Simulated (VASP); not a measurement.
The system is CdI2.

```
I Cd
1.0
     4.24400    0.00000    0.00000
    -2.12200    3.67541    0.00000
     0.00000    0.00000    6.85900
I Cd
2 1
Cartesian
  2.1220 1.2251 5.1497
  0.0000 2.4503 1.7093
  0.0000 0.0000 0.0000
```

Base run:

- Program: VASP 6.6.1
- Functional: LDA
- Potentials or basis: VASP PAW LDA potentials, release 64 (I, Cd)
- Cutoff: 520 eV
- k mesh: 6 × 6 × 4
- Occupations: gaussian, width 0.02 eV
- Spin: spin-orbit coupling, no magnetisation

Its results: pressure -1.6 GPa; largest force 0.172 eV/Å.

**Question.** The run is repeated on the same cell with these changes: functional from LDA to PBE; potentials or basis from VASP PAW LDA potentials, release 64 (I, Cd) to VASP PAW PBE potentials, release 64 (I, Cd). What comes out?

**Answer.** Pressure 2.1 GPa; largest force 0.162 eV/Å.

Caveats: this functional lacks dispersion, which binds the layers, so the pressure and a relaxed spacing across them are unreliable (some runs).

Timing: of two timed runs behind this (inputs of 3 atoms), the shorter took 4 min of wall time and the longer 4.5 min, on 2 MPI ranks of Intel Xeon 6975P-C (Granite Rapids). The hosts were shared, so the times are rough.
